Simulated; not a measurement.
# Hf2N2O under strains and displacements

The calculation used an electronic-structure code, DFT PBEsol, scalar-relativistic, plane waves, PAW.

Settings: cutoff 420 eV, Γ-centred mesh 8×8×4 on the computed 15-atom cell, Gaussian smearing of 0.02 eV; no spin polarisation.

Reference cell:

```yaml
crystal:
  lattice:
    - [6.81757, -1.63579, 0.00000]
    - [6.81757, 1.63579, 0.00000]
    - [-1.43698, 0.00000, 8.06693]
  atoms:
    - { symbol: Hf, position: [0.96959, 0.96959, 0.19980] }
    - { symbol: Hf, position: [0.36155, 0.36155, 0.52601] }
    - { symbol: Hf, position: [0.30464, 0.30464, 0.86658] }
    - { symbol: Hf, position: [0.69444, 0.69444, 0.13154] }
    - { symbol: Hf, position: [0.63579, 0.63579, 0.47998] }
    - { symbol: Hf, position: [0.03534, 0.03534, 0.81322] }
    - { symbol: N, position: [0.46416, 0.46416, 0.35133] }
    - { symbol: N, position: [0.83020, 0.83020, 0.03516] }
    - { symbol: N, position: [0.87842, 0.87842, 0.70924] }
    - { symbol: N, position: [0.20458, 0.20458, 0.62097] }
    - { symbol: N, position: [0.12547, 0.12547, 0.27298] }
    - { symbol: N, position: [0.17297, 0.17297, 0.96346] }
    - { symbol: O, position: [0.78546, 0.78546, 0.38063] }
    - { symbol: O, position: [0.53464, 0.53464, 0.66149] }
    - { symbol: O, position: [0.50275, 0.50275, 0.98762] }
```

Each variant moves atoms of this cell by the vectors given, if any (Å), and then applies a symmetric strain (tensor components, Cartesian axes). The reference cell isn't relaxed at this level. Energies are per atom at zero smearing, counted from the reference cell. Pressure is positive in compression.

1. strain (xx yy zz yz xz xy, %) -1.31 1.18 0.50 0.00 -2.00 0.00; moves: Hf1 (0.001, 0.000, -0.004); Hf2 (-0.015, 0.000, -0.030); Hf3 (0.003, 0.000, -0.001); Hf4 (0.010, 0.000, -0.029); Hf5 (-0.018, 0.000, 0.006); Hf6 (-0.026, 0.000, 0.003); N7 (-0.028, 0.000, -0.021); N8 (0.039, 0.000, 0.002); N9 (0.034, 0.000, 0.011); N10 (0.016, 0.000, 0.020); N11 (-0.041, 0.000, -0.004); N12 (-0.002, 0.000, 0.030); O13 (0.036, 0.000, 0.002); O14 (0.020, 0.000, -0.007); O15 (-0.031, 0.000, 0.022)
2. strain (xx yy zz yz xz xy, %) 2.08 3.40 3.76 0.00 0.07 0.00; moves: Hf1 (-0.003, 0.000, 0.019); Hf2 (-0.089, 0.000, -0.144); Hf3 (0.025, 0.000, 0.128); Hf4 (-0.204, 0.000, -0.023); Hf5 (0.110, 0.000, -0.075); Hf6 (-0.040, 0.000, -0.165); N7 (-0.011, 0.000, 0.054); N8 (0.169, 0.000, -0.060); N9 (0.039, 0.000, -0.127); N10 (0.139, 0.000, 0.060); N11 (-0.203, 0.000, 0.162); N12 (0.089, 0.000, 0.069); O13 (-0.041, 0.000, -0.119); O14 (-0.045, 0.000, 0.125); O15 (0.067, 0.000, 0.095)
3. strain (xx yy zz yz xz xy, %) -1.57 0.31 2.55 -0.84 -3.21 -4.00; moves: Hf1 (0.039, -0.047, -0.088); Hf2 (0.255, -0.043, 0.041); Hf3 (-0.052, -0.155, 0.002); Hf4 (-0.193, -0.014, 0.195); Hf5 (-0.081, -0.149, -0.075); Hf6 (-0.039, -0.048, -0.210); N7 (0.009, -0.095, 0.009); N8 (-0.274, 0.205, 0.095); N9 (-0.015, 0.210, 0.098); N10 (-0.021, -0.050, 0.063); N11 (0.081, -0.159, -0.255); N12 (0.470, -0.129, 0.134); O13 (-0.023, 0.136, 0.032); O14 (-0.121, 0.070, 0.046); O15 (-0.035, 0.270, -0.090)
4. strain (xx yy zz yz xz xy, %) 3.13 8.47 1.82 0.00 1.51 0.00; moves: Hf1 (-0.032, 0.000, -0.003); Hf2 (-0.026, 0.000, 0.040); Hf3 (-0.030, 0.000, 0.019); Hf4 (0.018, 0.000, -0.019); Hf5 (0.013, 0.000, -0.003); Hf6 (0.010, 0.000, -0.004); N7 (0.033, 0.000, -0.019); N8 (-0.013, 0.000, -0.025); N9 (-0.027, 0.000, -0.009); N10 (0.011, 0.000, -0.010); N11 (0.017, 0.000, 0.021); N12 (-0.021, 0.000, -0.027); O13 (-0.011, 0.000, 0.002); O14 (0.020, 0.000, 0.012); O15 (0.038, 0.000, 0.026)
5. strain (xx yy zz yz xz xy, %) 4.57 4.38 4.51 0.02 -0.50 -0.28; moves: Hf1 (0.050, -0.005, 0.011); Hf2 (-0.063, 0.012, 0.020); Hf3 (0.027, 0.004, 0.027); Hf4 (-0.016, -0.014, -0.058); Hf5 (0.009, 0.005, 0.005); Hf6 (-0.019, 0.030, 0.008); N7 (0.005, -0.038, 0.021); N8 (-0.020, -0.016, -0.004); N9 (-0.045, -0.062, -0.038); N10 (0.058, -0.053, 0.015); N11 (-0.055, 0.005, 0.039); N12 (0.003, 0.073, 0.038); O13 (0.047, 0.002, -0.051); O14 (0.028, 0.009, -0.060); O15 (-0.009, 0.048, 0.028)

The reference cell has pressure -5.08 GPa, largest force 0.156 eV/Å and gap 1.81 eV.

| variant | ΔE (meV/atom) | P (GPa) | largest force (eV/Å) | gap on mesh (eV) | space group |
| --- | --- | --- | --- | --- | --- |
| 1 | 22.8 | -5.04 | 1.72 | 1.75 | Cm |
| 2 | 195.1 | -16.62 | 3.08 | 1.27 | Cm |
| 3 | 614.6 | 8.19 | 12.87 | 0 | P1 |
| 4 | 218.5 | -27.19 | 1.53 | 1.45 | Cm |
| 5 | 208.8 | -26.96 | 2.04 | 1.52 | P1 |

Spin-orbit coupling is left out, which matters for the bands of heavy elements. The smearing is narrow for a metal on this mesh.

Cost: 6 runs of about 41 core-minutes in all, on Arm Neoverse V1 (shared hosts).